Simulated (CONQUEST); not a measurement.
Crystal: Tl2S.

```
Tl S
1.0
     4.05000    0.00000    0.00000
     0.00000    6.06333    0.00000
     0.00000    0.00000    7.01481
Tl S
4 2
Direct
  0.00000 0.27420 0.33333
  0.50000 0.27420 0.83333
  0.00000 0.72580 0.66667
  0.50000 0.72580 0.16667
  0.00000 0.00000 0.00000
  0.50000 0.00000 0.50000
```

The cell comes from a database or a generator and needn't be the stable form of this composition.

- Program: CONQUEST 1.3
- Task: single point
- Functional: PBE
- Potentials or basis: PseudoDojo NC PBE, DZP, grid cutoff 120 Ha
- k mesh: 7 × 5 × 4
- Occupations: fermi-dirac, width 0.05 eV
- Spin: no spin polarisation

On this cell: pressure 4.1 GPa; largest force 0.254 eV/Å; band gap on the k mesh none (metal or under the smearing width).

The same run follows on a disturbed copy (atoms moved at random, drawn with an rms of 0.05 Å):

```xyz
6
Lattice="4.0500 0.0000 0.0000 0.0000 6.0633 0.0000 0.0000 0.0000 7.0148" Properties=species:S:1:pos:R:3 pbc="T T T"
Tl    0.0068    1.5989    2.3628
Tl    2.0318    1.5989    5.8702
Tl    2.0164    4.4401    1.1385
Tl    4.0414    4.4401    4.6459
S     0.0199    6.0240    0.0258
S     2.0449    6.0240    3.5332
```

Question: What does the disturbed cell give?

Answer: The energy (extrapolated to zero smearing) moves by +16.9 meV/atom; pressure 5.2 GPa; largest force 0.707 eV/Å; band gap on the k mesh none (metal or under the smearing width).

Forces in eV/Å, atoms in the order of the input:
```
Tl   0.014  0.545 -0.023
Tl   0.014  0.545 -0.023
Tl   0.069 -0.692  0.128
Tl   0.069 -0.692  0.128
S   -0.078  0.146 -0.107
S   -0.078  0.146 -0.107
```

Stress tensor (GPa, compression positive):
```
 5.68 -0.12  0.06
-0.12  4.99 -0.31
 0.06 -0.31  5.02
```

Caveats: the box holds several primitive cells, so bands are folded and the points are those of the box's own zone; the basis of atomic orbitals isn't converged, which shifts pressures, moduli and gaps.

Time and hardware: of two timed runs behind this (PBE single point), the shorter needed 79 s of wall time and the longer 84 s, on one thread of Intel Xeon Platinum 8488C (Sapphire Rapids). Launch command: `Conquest`. The hosts were shared with other jobs, which can slow a run.
